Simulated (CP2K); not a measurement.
Runs of CP2K 2026.2 on NiO. It takes space group Fm-3m (No. 225, cubic). Conventional cell: a = 4.172 Å, b = 4.172 Å, c = 4.172 Å, α = 90.00°, β = 90.00°, γ = 90.00°. Ni (site symmetry m-3m) has 6 O at 2.09 Å as nearest neighbours. Around O (site symmetry m-3m) lie 6 Ni at 2.09 Å. 

```csv
task,level,potentials or basis,smearing,EPS_DEFAULT,MIXING ALPHA,NBUFFER,NGRIDS,points a segment of the path (NPOINTS),pressure (GPa),moment (μB)
single point,PBEsol,"GTH_POTENTIALS Ni GTH-PBE-q18; POTENTIAL_UZH O GTH-PBE-q6; TZVP-MOLOPT-SR-GTH, TZVP-MOLOPT-PBE-GTH basis",fermi-dirac 0.05 eV,1.0E-10,0.4,6,5,-,-2.9,1.75
band structure,PBEsol,"GTH_POTENTIALS Ni GTH-PBE-q18; POTENTIAL_UZH O GTH-PBE-q6; TZVP-MOLOPT-SR-GTH, TZVP-MOLOPT-PBE-GTH basis",fermi-dirac 0.1 eV,1.0E-9,0.25,5,5,6,-3.4,1.69
single point,PBEsol,"GTH_POTENTIALS Ni GTH-PBE-q18; POTENTIAL_UZH O GTH-PBE-q6; TZVP-MOLOPT-SR-GTH, TZVP-MOLOPT-PBE-GTH basis",fermi-dirac 0.05 eV,1.0E-10,0.25,5,4,-,-2.9,1.76
band structure,LDA,"GTH_POTENTIALS Ni GTH-PADE-q18, O GTH-PADE-q6; TZVP-MOLOPT-SR-GTH, TZVP-MOLOPT-PBE-GTH basis",fermi-dirac 0.01 eV,1.0E-9,0.4,6,5,10,(a),1.30
```

Alike in all rows: spin collinear, ferromagnetic start; cell as given; k mesh 11 × 11 × 11.

**Question.** Estimate the missing entries.

**Answer.** (a) -16.9.

Caveats: the basis of atomic orbitals isn't converged, which shifts pressures, moduli and gaps; a cell with one magnetic atom can't hold antiferromagnetic order, which such compounds often take; the potentials were made for another functional, which shifts forces and pressure (some runs).

Runs at the PBE level aren't shown here.

Wall time of the runs with 2 atoms in the input, where recorded: PBEsol single point, 7.7 min on one thread of Intel Xeon 6975P-C (Granite Rapids); PBEsol band structure, 16 min on one thread of Arm Neoverse N1; LDA band structure, 16 min on one thread of Arm Neoverse N1. Launch command of the longest: `OMP_NUM_THREADS=1 cp2k.psmp -i nio_bands.inp -o nio_bands.out`. Each time covers all that its run computed. The hosts were shared, so the times are rough.
